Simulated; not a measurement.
Runs of the program on HgS. The structure is cubic, space group Fm-3m (No. 225). Conventional cell: a = 5.582 Å, b = 5.582 Å, c = 5.582 Å, α = 90.00°, β = 90.00°, γ = 90.00°. Hg (site symmetry m-3m) is surrounded by 6 S at 2.79 Å. S (site symmetry m-3m) is surrounded by 6 Hg at 2.79 Å. Measurements of this composition are mostly on another form, of space group No. 152.

| task | level | k mesh | smearing | atoms under strain | q mesh | points for each segment of the path | gap on the mesh (eV) | pressure (GPa) |
| --- | --- | --- | --- | --- | --- | --- | --- | --- |
| elastic constants | PBEsol | 6 × 6 × 6 | fermi-dirac 0.05 eV | relaxed | - | - | none | -4.6 |
| phonons | PBEsol | 6 × 6 × 6 | fermi-dirac 0.05 eV | - | 2 × 2 × 2 | 8 | none | - |
| single point | RPBE | 8 × 8 × 8 | gaussian 0.1 eV | - | - | - | none | 1.9 |
| single point | LDA | 8 × 8 × 8 | gaussian 0.02 eV | - | - | - | none | (a) |

Alike in all rows: potentials or basis built-in PAW; no spin polarisation; cell as given; cutoff (eV) 420.

Task: Estimate the missing entries.

Result: (a) -7.2.

Caveats: the PAW data sets come from PBE, with cores solved anew for the run's functional, which leaves a small shift of forces and pressure; the cell is more than 3 GPa from zero pressure, which shifts response properties (some runs); the elastic tensor has a negative eigenvalue, so either the cell is unstable as it stands or the mesh is too thin (some runs); some modes are imaginary (some runs).

A k mesh can miss the band edges, and the runs leave out spin-orbit coupling on Hg.

A gap of «none» marks a metal or a gap under the smearing width.

Runs at the PBE level aren't shown here.

Wall time of the runs: RPBE single point (2 atoms), 0.6 s; LDA single point (2 atoms), 0.75 s; PBEsol elastic-constant run (2 atoms), 3 s; PBEsol phonon run, 13 s. They ran on 2 threads of Intel Xeon Platinum 8488C (Sapphire Rapids). Launch command: `dft run input.yaml --threads 2 --pin off --max-ram 5632MiB --backend cpu --events-out ev --progress --plain --runs-dir out`. The times give a sense of scale, and aren't a controlled comparison. The hosts were shared, so the times are rough. The program was a development build.
